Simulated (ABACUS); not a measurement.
# LiBr under changes of volume

One of the cells (20.812 Å³/atom); the others are scaled copies at fixed shape and fractional positions:

```
Br Li
1.0
     0.00000    2.75065    2.75065
     2.75065    0.00000    2.75065
     2.75065    2.75065    0.00000
Br Li
1 1
Direct
  0.50000 0.50000 0.50000
  0.00000 0.00000 0.00000
```

* Program: ABACUS 3.10.1
* Functional: PBEsol
* Potentials or basis: PseudoDojo NC SR 0.4.1 PBEsol standard
* Cutoff: 1007 eV
* Density cutoff: 4027 eV
* Basis: plane waves
* k mesh: 8 × 8 × 8
* Occupations: fermi-dirac, width 0.05 eV
* Spin: no spin polarisation

```csv
volume (Å³/atom),energy over the lowest point (meV/atom),pressure (GPa),gap on the mesh (eV)
19.563,0.08,0.3,5.04
19.979,0.00,-0.3,4.94
20.395,?,?,?
20.812,4.17,-1.3,4.77
21.228,8.12,-1.7,4.68
21.644,13.13,-2.1,4.60
22.060,19.10,-2.5,4.53
```

What does the run at 20.395 Å³/atom give?

Energy over the lowest point 1.42 meV/atom; pressure -0.8 GPa; gap on the mesh 4.85 eV.

Worked out: A Birch-Murnaghan fit of order 3 (a polynomial in V^(-2/3)) to the other rows has its minimum at 19.79 Å³/atom with B0 = V·E''(V) = 29 GPa and B' = 4.4. It gives 1.41 meV/atom at 20.395 Å³/atom, against the run's 1.42, and -dE/dV = -0.8 GPa, against -0.8. A straight line through the other rows of the gap, of slope -4.26 eV per unit of ln V (its deformation potential), gives 4.86 eV, against the run's 4.85.

Energies are extrapolated to zero smearing.

Spin-orbit coupling on Br is left out.

Timing: 7 timed runs behind this (PBEsol equation of state; inputs of 2 atoms) took 5.9 to 6.3 s of wall time each (median 6.2 s), on 4 MPI ranks of Intel Xeon Platinum 8259CL (Skylake/Cascade Lake). Launch command: `OMP_NUM_THREADS=1 mpirun -np 4 abacus > log`. The hosts were shared, so the times are rough.
